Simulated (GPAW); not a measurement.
# AlAs (F-43m) in GPAW: settings compared, part 3 of 3

GPAW 26.7.0. Earlier steps stand in the parts before.

## Step 6: Equation of state, MS2

File run.py:

```python
from ase.eos import EquationOfState
from ase.io import Trajectory
from ase.spacegroup import crystal
from ase.units import GPa
from gpaw import GPAW, PW

# As 4c
# Al 4a
atoms = crystal(['As', 'Al'],
                basis=[[0.25, 0.25, 0.25],
                       [0.0, 0.0, 0.0]],
                spacegroup=216, setting=1,  # F-43m
                cellpar=[5.6608, 5.6608, 5.6608, 90.0, 90.0, 90.0],
                primitive_cell=True)

traj = Trajectory('eos.traj', 'w')
volumes, energies = [], []
for x in [0.94, 0.96, 0.98, 1.0, 1.02, 1.04, 1.06]:
    a = atoms.copy()
    a.set_cell(atoms.cell * x**(1 / 3), scale_atoms=True)
    calc = GPAW(mode=PW(600),
                xc='MGGA_X_MS2+GGA_C_REGTPSS',
                kpts={'size': (8, 8, 8), 'gamma': True},
                occupations={'name': 'fermi-dirac', 'width': 0.05},
                nbands=11,
                convergence={'density': 1e-05, 'energy': 1e-05},
                maxiter=150,
                txt=f'eos-{x:.2f}.txt')
    a.calc = calc
    energies.append(a.get_potential_energy(force_consistent=True))
    volumes.append(a.get_volume())
    p = -a.get_stress()[:3].mean() / GPa
    calc.write(f'eos-{x:.2f}.gpw')
    traj.write(a)
    print(f'{x:.2f} {volumes[-1]:10.4f} A^3 {energies[-1]:14.6f} eV {p:9.3f} GPa', flush=True)

v0, e0, B = EquationOfState(volumes, energies, eos='birchmurnaghan').fit()
print(f'V0 = {v0:.4f} A^3, E0 = {e0:.6f} eV, B0 = {B / GPa:.2f} GPa')
```

Potentials or basis: GPAW PAW data sets (gpaw-data 1.2.1), pw.

Launch:

```
$ OMP_NUM_THREADS=1 python run.py
```

Log:

```text
__  _  _
 | _ |_)|_||  |
 |__||  | ||/\| - 26.7.0

Input parameters:
  mode=PW(ecut=600.0),
  convergence={'density': 1e-05, 'energy': 1e-05},
  kpts=MonkhorstPack(size=(8, 8, 8), gamma=True),
  maxiter=150,
  nbands=11,
  occupations=Occupations(name='fermi-dirac', width=0.05),
  xc=XC(name='MGGA_X_MS2+GGA_C_REGTPSS')

Diagonalizing LCAO Hamiltonian
Converting LCAO to pw mode

           As

       Al

Atoms  # Å, Bohr magnetons
|   | symbol |        x |        y |        z |    initial magnetic moments |
|---|--------|----------|----------|----------|-----------------------------|
| 0 |     As | 1.386310 | 1.386310 | 1.386310 | ( 0.0000,  0.0000,  0.0000) |
| 1 |     Al | 0.000000 | 0.000000 | 0.000000 | ( 0.0000,  0.0000,  0.0000) |

Unit cell  # Å
| periodic |        x |        y |        z |  lengths |    angles |
|----------|----------|----------|----------|----------|-----------|
|      yes | 0.000000 | 2.772621 | 2.772621 | 3.921078 | 60.000000 |
|      yes | 2.772621 | 0.000000 | 2.772621 | 3.921078 | 60.000000 |
|      yes | 2.772621 | 2.772621 | 0.000000 | 3.921078 | 60.000000 |

Number of symmetries: 24
Symmetry operations  # r_c * U_cc + t_c -> r_c
|    | kind |            matrix            |
|----|------|------------------------------|
|  0 |  E   |  1, 0, 0,  0, 1, 0,  0, 0, 1 |
|  1 |  σ   |  1, 0, 0,  0, 0, 1,  0, 1, 0 |
|  2 |  σ   |  1, 0,-1,  0, 1,-1,  0, 0,-1 |
|  3 |  C3  |  1, 0,-1,  0, 0,-1,  0, 1,-1 |
|  4 |  C3  |  1,-1, 0,  0,-1, 1,  0,-1, 0 |
|  5 |  σ   |  1,-1, 0,  0,-1, 0,  0,-1, 1 |
|  6 |  σ   |  0, 1, 0,  1, 0, 0,  0, 0, 1 |
|  7 |  C3  |  0, 1, 0,  0, 0, 1,  1, 0, 0 |
|  8 |  C2  |  0, 1,-1,  1, 0,-1,  0, 0,-1 |
|  9 |  S4  |  0, 1,-1,  0, 0,-1,  1, 0,-1 |
| 10 |  C3  |  0, 0, 1,  1, 0, 0,  0, 1, 0 |
| 11 |  σ   |  0, 0, 1,  0, 1, 0,  1, 0, 0 |
| 12 |  S4  |  0, 0,-1,  1, 0,-1,  0, 1,-1 |
| 13 |  C3  |  0, 0,-1,  0, 1,-1,  1, 0,-1 |
| 14 |  S4  |  0,-1, 1,  1,-1, 0,  0,-1, 0 |
| 15 |  C2  |  0,-1, 1,  0,-1, 0,  1,-1, 0 |
| 16 |  C3  |  0,-1, 0,  1,-1, 0,  0,-1, 1 |
| 17 |  S4  |  0,-1, 0,  0,-1, 1,  1,-1, 0 |
| 18 |  S4  | -1, 1, 0, -1, 0, 1, -1, 0, 0 |
| 19 |  C3  | -1, 1, 0, -1, 0, 0, -1, 0, 1 |
| 20 |  C3  | -1, 0, 1, -1, 1, 0, -1, 0, 0 |
| 21 |  S4  | -1, 0, 1, -1, 0, 0, -1, 1, 0 |
| 22 |  σ   | -1, 0, 0, -1, 1, 0, -1, 0, 1 |
| 23 |  C2  | -1, 0, 0, -1, 0, 1, -1, 1, 0 |

BZ-sampling:
  Number of BZ points: 512
  Number of IBZ points: 29

  Monkhorst-Pack size: [8, 8, 8]
  Monkhorst-Pack shift: [0.0625, 0.0625, 0.0625]

K-points  # in reciprocal-cell coordinates
|     |                                coordinates |     weight |
|-----|--------------------------------------------|------------|
|   0 | (  0.00000000,   0.00000000,   0.00000000) | 0.00195312 |
|   1 | (  0.12500000,   0.12500000,   0.00000000) | 0.01171875 |
|   2 | (  0.12500000,   0.12500000,   0.12500000) | 0.01562500 |
|   3 | (  0.25000000,   0.12500000,   0.12500000) | 0.02343750 |
|   4 | (  0.25000000,   0.25000000,   0.00000000) | 0.01171875 |
|   5 | (  0.25000000,   0.25000000,   0.12500000) | 0.04687500 |
|   6 | (  0.25000000,   0.25000000,   0.25000000) | 0.01562500 |
|   7 | (  0.37500000,   0.25000000,  -0.37500000) | 0.04687500 |
|   8 | (  0.37500000,   0.25000000,   0.12500000) | 0.04687500 |
|   9 | (  0.37500000,   0.25000000,   0.25000000) | 0.04687500 |
| ... |                                            |            |
|  28 | (  0.50000000,   0.50000000,   0.50000000) | 0.00781250 |

Plane wave coefficients: 1436
Cutoff: 600.0 eV

Spin-components: 1 (collinear spins)
Bands:           11
Projectors:      10
Spin-degeneracy: 2
Datatype:        complex128

Parallelization:
  kpt:    1
  domain: 1
  band:   1

Density:
  Valence electrons: 8.0
  Components: 1
  Grid points: [24 24 24]
  Charge: 0.0  # |e|

Potential:
  Grid points: [24 24 24]

species:
  As:
    name:    Arsenic
    Z:       33.0
    valence: 5
    core:    28
    charge:  0.0  # [|e|]
    compensation charges:
      type: gauss
      rc: 0.33  # [Å]
      lmax: 2
    cutoffs:
      filter: 1.87  # [Å]
      core: 2.96  # [Å]
    projectors
    | kind |    occ | energy [eV] | rcut [Å] |
    |------|--------|-------------|----------|
    |   4s |  2.000 |     -14.487 |    1.058 |
    |   4p |  3.000 |      -5.196 |    1.058 |
    |    s |        |      12.725 |    1.058 |
    |    p |        |      22.016 |    1.058 |
    |    d |        |       0.000 |    1.058 |

    Using partial waves for As as LCAO basis

  Al:
    name:    Aluminium
    Z:       13.0
    valence: 3
    core:    10
    charge:  0.0  # [|e|]
    compensation charges:
      type: gauss
      rc: 0.34  # [Å]
      lmax: 2
    cutoffs:
      filter: 1.91  # [Å]
      core: 2.36  # [Å]
    projectors
    | kind |    occ | energy [eV] | rcut [Å] |
    |------|--------|-------------|----------|
    |   3s |  2.000 |      -7.753 |    1.085 |
    |   3p |  1.000 |      -2.712 |    1.085 |
    |    s |        |      19.459 |    1.085 |
    |    p |        |      24.499 |    1.085 |
    |    d |        |       0.000 |    1.085 |

    Using partial waves for Al as LCAO basis

Reference energy: -68106.396865  # eV

eigensolver:
  PPCG
  Converge bands: occupied
  niter=2

density mixing:
  MSR1-Mixer
  Pratt-step length: 0.05
  Maximum mixing coefficient: 0.75
  Old densities: 10
  SVD Regularization: 0.005
  Good broyden scale: 1.0
  Trust region scale: 1.0
  Backstep threshold: 4.0
  History deletion threshold: 6.0
  Fourier metric: weight=20.0, sigma=0.015

occupation numbers:
  Fermi-Dirac:
    width: 0.0500  # eV

poisson solver:
  ecut: 4800.0  # eV

xc functional:
  name: MGGA_X_MS2+GGA_C_REGTPSS with 2 nearest neighbor stencil

convergence criteria:
- Maximum integral of absolute [dens]ity change: 1e-05 electrons / valence electron
- Maximum [total energy] change in last 3 cyles: 1e-05 eV / valence electron
- Maximum integral of absolute [eigenst]ate change: 4e-08 eV^2 / valence electron
maximum number of iterations: 150

SCF iterations
|iter     | |      energy | eigst |  dens |
|---------|-|-------------|-------|-------|
|iter:   1| |  -19.544092 | -0.64 |       |
|iter:   2| |  -13.534875 | -1.26 | -0.89 |
|iter:   3| |-73470.379790 | +4.50 | -0.84 |
|iter:   4| |  -15.778399 | +2.06 | +1.62 |
|iter:   5| |  -13.520814 | +0.24 | -0.38 |
|iter:   6| |  -13.726182 | -1.71 | -1.19 |
|iter:   7| |  -13.689631 | -2.42 | -1.21 |
|iter:   8| |  -13.695401 | -3.54 | -1.65 |
|iter:   9| |  -13.695422 | -3.33 | -1.80 |
|iter:  10| |  -13.695592 | -4.74 | -3.01 |
|iter:  11| |  -13.695596 | -6.07 | -3.36 |
|iter:  12| |  -13.695595c| -7.32 | -3.72 |
|iter:  13| |  -13.695595c| -7.46c| -4.69 |
|iter:  14| |  -13.695595c| -8.31c| -5.27c|

Converged in 14 steps
Energy contributions relative to reference atoms: (reference = -68106.396865)

Energy contributions:
  Kinetic:          19.867174
  Coulomb:         -16.477888
  Zero:             -0.084908
  External:          0.000000
  Xc:              -16.999974
  Entropy:          -0.000000
  Spinorbit:         0.000000
  ----------------------------
  Free energy:     -13.695595
  Extrapolated:    -13.695595

dipole moment: (-12.800098, -12.800098, -12.800098)  # |e|*Ang

Fermi level: 5.438
Eigenvalues  # (at kpt = [0.000, 0.000, 0.000])
| band index |      eig [eV] | occ [0-2] |
|------------|---------------|-----------|
|          0 |        -7.786 |     2.000 |
|          1 |         4.602 |     2.000 |
|          2 |         4.602 |     2.000 |
|          3 |         4.602 |     2.000 |
|          4 |         7.933 |     0.000 |
|          5 |         9.511 |     0.000 |
|          6 |         9.511 |     0.000 |
|          7 |         9.511 |     0.000 |
|          8 |        14.291 |     0.000 |
|          9 |        14.322 |     0.000 |
|         10 |        14.322 |     0.000 |

Gap: 1.657 eV
Transition (v -> c):
  (s=0, k=0, n=3, [0.00, 0.00, 0.00]) -> (s=0, k=24, n=4, [0.50, 0.50, 0.00])
Direct/indirect transitions are different
Direct gap: 3.331 eV
Transition at: (s=0, k=0, n=3, [0.00, 0.00, 0.00])

Stress tensor  # eV/Ang^3
|         x |         y |         z |
|-----------|-----------|-----------|
| -0.041756 | -0.000000 | -0.000000 |
| -0.000000 | -0.041756 |  0.000000 |
| -0.000000 |  0.000000 | -0.041756 |

# Writing to eos-0.94.gpw (mode='')
```

Results:

```
Equilibrium volume : 22.95 Å³/atom (rough: see the caveat)
Bulk modulus       : 78 GPa (rough)
```

Energy against volume, from the lowest point:
| volume (Å³/atom) | energy (meV/atom) |
| --- | --- |
| 21.314 | 31.70 |
| 21.768 | 15.82 |
| 22.221 | 5.67 |
| 22.675 | 0.50 |
| 23.128 | 0.00 |
| 23.582 | 3.64 |
| 24.035 | 11.13 |

Caveat: the PAW data sets were made with another functional, which shifts forces and pressure a little.

## Step 7: The runs side by side

```csv
task,level,potentials or basis,spin,k mesh,cutoff (eV),smearing,response ecut,response k mesh,response bands,kernels,coarser k mesh,gap on the mesh (eV)
dielectric tensor,RPBE,"the program's PAW data sets (release 1.2.1) made for this functional, pw",off,7 × 7 × 7,400,fermi-dirac 0.001 eV,80 eV,20 × 20 × 20,24,["RPA"],20 × 20 × 20,1.62
dielectric tensor,GLLB-SC,"the program's PAW data sets (release 1.2.1) made for this functional, pw",off,7 × 7 × 7,400,fermi-dirac 0.001 eV,80 eV,20 × 20 × 20,24,["RPA"],20 × 20 × 20,-
equation of state,PBE,"PAW data sets generated in the run's folder for this functional, pw",off,8 × 8 × 8,600,fermi-dirac 0.05 eV,-,-,-,-,-,-
band structure,r2SCAN,"GPAW PAW data sets (gpaw-data 1.2.1), pw","SOC, no magnetisation",8 × 8 × 8,600,fermi-dirac 0.05 eV,-,-,-,-,-,1.70
equation of state,MS2,"GPAW PAW data sets (gpaw-data 1.2.1), pw",off,8 × 8 × 8,600,fermi-dirac 0.05 eV,-,-,-,-,-,-
```

Alike in all rows: cell as given.

Caveats: the long-wavelength limit can be off by a per cent or two (some runs); the PAW data sets were made with another functional, which shifts forces and pressure a little (some runs); a model potential gives levels but no total energy (some runs); response on these states lacks terms of the Hamiltonian (some runs); spin-orbit coupling was added after a scalar SCF, so levels and gaps hold it while energy, forces, pressure and moments don't (some runs); this program's spin-orbit splittings come out too wide for heavy elements (some runs).

Total energies depend on the potentials used, so only differences within one code and one set of settings carry meaning.

## Step 8: Comparison with measurements

Step 2. A measured high-frequency dielectric constant of AlAs is 8.16 (a printed reference work, textbook); the calculated 8.24 misses it by +1.0 %.

Step 3. Against the measured high-frequency dielectric constant of AlAs, 8.16 (a printed reference work, textbook), the calculated 7.43 is off by -8.9 %.
